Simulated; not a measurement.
# NbB$_{2}$: strain energy, fitted

NbB$_{2}$, P6/mmm, a = 3.108 Å, c = 3.329 Å. The structure is a Materials Project entry; whether it is the stable form wasn't checked. The program: PBE, PAW, 420 eV, Γ-centred 15×15×12 mesh on 3 atoms, Gaussian smearing 0.10 eV; no spin polarisation. Series: strain along c alone, the other axes held, atoms fixed by symmetry; x is the strain in per cent. y is the free energy over the unstrained cell, V0 = 9.284 Å³/atom.

```
x (%) y (meV/atom)
 -4.5         28.01
 -3.0         12.10
 -1.5          2.98
  0.0          0.00
  1.5          2.85
  3.0         10.80
  4.5             ?
```

Task: Fit y = c2 x² + c3 x³ to the other rows, turn c2 into a modulus, and predict the missing energy.

Result: Least squares on the rows shown. y = 1.2740 x² − 0.024224 x³. In eV per unit strain² c2 is 12.74; this is C33 with relaxed ions (E = ½ C33 V0 ε²): 2 × 12.74 × 160.2 / (9.284) = 440 GPa. At x = 4.5 the fit asked for gives 23.59 meV/atom. The run gave 22.92 meV/atom, so the fit is 0.67 meV/atom too high, 2.4 % of the span of the series, against an rms of 0.03 meV/atom on the fitted rows. The row lies outside the fitted range. With a term in x⁴ added, a fit to the same known rows predicts 23.56 meV/atom, no real gain.

Cost: 7 of the runs behind this (PBE single point; inputs of 3 atoms) took 2.7 to 4.8 s of wall time each (median 2.9 s), on one thread (processor not recorded). Launch command of the longest: `dft run input.yaml --threads 1 --pin off --max-ram 1331MiB --backend cpu --events-out ev --progress --plain --runs-dir out`. The program was a development build.
